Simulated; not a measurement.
AgI: strain and displacement

```yaml
crystal:
  lattice:
    - [4.58000, 0.00000, 0.00000]
    - [-2.29000, 3.96640, 0.00000]
    - [0.00000, 0.00000, 7.51000]
  atoms:
    - { symbol: Ag, position: [0.33333, 0.66667, 0.00000] }
    - { symbol: Ag, position: [0.66667, 0.33333, 0.50000] }
    - { symbol: I, position: [0.33333, 0.66667, 0.37500] }
    - { symbol: I, position: [0.66667, 0.33333, 0.87500] }
```

Atoms are numbered in the order listed.

The cell is COD entry 1011050, as deposited and not checked against the literature; nothing was relaxed. It is an old determination, and later ones may differ.

No spin–orbit coupling, which matters for the heavy atoms here.

Computed with DFT, PBE, all-electron PAW with datasets made for the crystal, scalar-relativistic.

Numerical set-up: a Γ-centred 8×8×4 k mesh, Fermi–Dirac smearing of 0.01 eV, cutoff 240 eV (chosen by the program for this cell), no spin polarisation.

The unchanged cell is at 2.03 GPa.

x, y and z are the Cartesian axes of the cell as listed; fractional coordinates follow a strain, and an engineering shear is twice the off-diagonal strain component.

Vzz stands for the principal value of largest size of the field-gradient tensor, whatever its axis.

No spin–orbit coupling: at heavy atoms the gradients can be off by tens of per cent for that reason.

Problem. With this change (equal xy, yz and zx engineering shear strains of -3 %), what becomes of the energy and stress and forces and field gradients and gap?

Solution. Energy change +4 meV/atom; stress change (xx, yy, zz, yz, xz, xy) 0.10, 0.07, 0.04, 0.33, 0.33, 0.61 GPa, compression positive; change of the force on I4 (-0.249, -0.098, -0.017) eV/Å; Vzz in 10²¹ V/m²: Ag1 0.16 → -1.45 (η = 0.63), Ag2 0.16 → 0.95 (η = 0.51), I3 0.40 → -3.28 (η = 0.20), I4 0.40 → -1.57 (η = 0.34); gap on the k mesh 1.36 → 1.32 eV.

Problem. With this change (equal xy, yz and zx engineering shear strains of -1 %), what becomes of the energy and stress and forces and field gradients and gap?

Solution. Energy change under 1 meV/atom; stress change (xx, yy, zz, yz, xz, xy) 0.01, 0.01, 0.00, 0.11, 0.11, 0.20 GPa, compression positive; change of the force on I4 (-0.078, -0.029, -0.002) eV/Å; Vzz in 10²¹ V/m²: Ag1 0.16 → -0.52 (η = 0.41), Ag2 0.16 → 0.33 (η = 0.75), I3 0.40 → -1.13 (η = 0.44), I4 0.40 → -0.57 (η = 0.91); gap on the k mesh 1.36 → 1.35 eV.

Problem. With this change (equal xy, yz and zx engineering shear strains of +2 %), what becomes of the energy and stress and forces and field gradients and gap?

Solution. Energy change +2 meV/atom; stress change (xx, yy, zz, yz, xz, xy) 0.04, 0.03, 0.02, -0.21, -0.21, -0.39 GPa, compression positive; change of the force on I4 (0.143, 0.049, -0.007) eV/Å; Vzz in 10²¹ V/m²: Ag1 0.16 → -0.91 (η = 0.93), Ag2 0.16 → -0.66 (η = 0.18), I3 0.40 → 2.25 (η = 0.14), I4 0.40 → 1.05 (η = 0.17); gap on the k mesh 1.36 → 1.34 eV.

Problem. With this change (equal xy, yz and zx engineering shear strains of -2 %), what becomes of the energy and stress and forces and field gradients and gap?

Solution. Energy change +2 meV/atom; stress change (xx, yy, zz, yz, xz, xy) 0.04, 0.03, 0.02, 0.22, 0.22, 0.40 GPa, compression positive; change of the force on I4 (-0.160, -0.062, -0.008) eV/Å; Vzz in 10²¹ V/m²: Ag1 0.16 → -0.98 (η = 0.57), Ag2 0.16 → 0.64 (η = 0.59), I3 0.40 → -2.21 (η = 0.26), I4 0.40 → -1.05 (η = 0.50); gap on the k mesh 1.36 → 1.33 eV.

Problem. With this change (equal xy, yz and zx engineering shear strains of +1 %), what becomes of the energy and stress and forces and field gradients and gap?

Solution. Energy change under 1 meV/atom; stress change (xx, yy, zz, yz, xz, xy) 0.01, 0.01, 0.00, -0.10, -0.10, -0.20 GPa, compression positive; change of the force on I4 (0.073, 0.026, -0.002) eV/Å; Vzz in 10²¹ V/m²: Ag1 0.16 → -0.49 (η = 0.76), Ag2 0.16 → -0.36 (η = 0.31), I3 0.40 → 1.16 (η = 0.25), I4 0.40 → 0.62 (η = 0.31); gap on the k mesh 1.36 → 1.35 eV.

With equal xy, yz and zx engineering shear strains of +3 %: energy change +4 meV/atom; stress change (xx, yy, zz, yz, xz, xy) 0.09, 0.07, 0.04, -0.30, -0.31, -0.58 GPa, compression positive; change of the force on I4 (0.209, 0.069, -0.016) eV/Å; Vzz in 10²¹ V/m²: Ag1 0.16 → -1.34 (η = 1.00), Ag2 0.16 → -0.98 (η = 0.22), I3 0.40 → 3.35 (η = 0.11), I4 0.40 → 1.50 (η = 0.13); gap on the k mesh 1.36 → 1.33 eV.

Run times: 7 timed runs behind this (inputs of 4 atoms) took 42 to 67 s of wall time each (median 59 s), on one thread of various Arm Neoverse and Intel Xeon processors. Launch command: `dft run input.yaml --threads 1 --pin off --max-ram 4096MiB --backend cpu --events-out ev --progress --plain --runs-dir out`. The hosts were shared, so the times are rough. The program was a development build.
